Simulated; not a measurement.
## AlRh: relaxation of the atoms with PBE

AlRh:

```xyz
2
Lattice="3.0071 0.0000 0.0000 0.0000 2.9773 0.0000 0.0000 0.0000 2.9773" Properties=species:S:1:pos:R:3 pbc="T T T"
Rh    1.5035    1.4887    1.4887
Al    0.0000    0.0000    0.0000
```

The cell comes from a database or a generator and needn't be the stable form of this composition.

The cell isn't the ideal one: strained by +1 %.

```yaml
Program: an electronic-structure code
Task: relaxation of the atoms
Functional: PBE
Potentials_or_basis: built-in PAW
Cutoff: "420 eV (not typed: the program's choice for these potentials)"
k_mesh: 9 × 9 × 9
Occupations: fermi-dirac, width 0.05 eV
Spin: no spin polarisation
```

```
Pressure after relaxing : 2.7 GPa
Band gap on the k mesh  : none (metal or under the smearing width)
```

Stress tensor (GPa, compression positive):
```
1.31 0.00 0.00
0.00 3.46 0.00
0.00 0.00 3.46
```

Final structure:
```
CELL_PARAMETERS angstrom
3.00710 0.00000 0.00000
0.00000 2.97732 0.00000
0.00000 0.00000 2.97732
ATOMIC_POSITIONS crystal
Rh 0.50000 0.50000 0.50000
Al 0.00000 0.00000 0.00000
```

Levels at points of the mesh, in eV from the Fermi level:
| k point | band 7 | band 8 | band 9 | band 10 | band 11 | band 12 | band 13 | band 14 |
| --- | --- | --- | --- | --- | --- | --- | --- | --- |
| (0.00, 0.00, 0.00) | -4.83 | -1.65 | -1.65 | -1.59 | 4.89 | 5.20 | 5.20 | 9.54 |

It took 0.94 s on 2 threads of Arm Neoverse V2, on a shared host, peak memory 0.3 GiB.

Caveat: the relaxation stopped at its first step, so nothing moved; the thresholds are loose for stress.
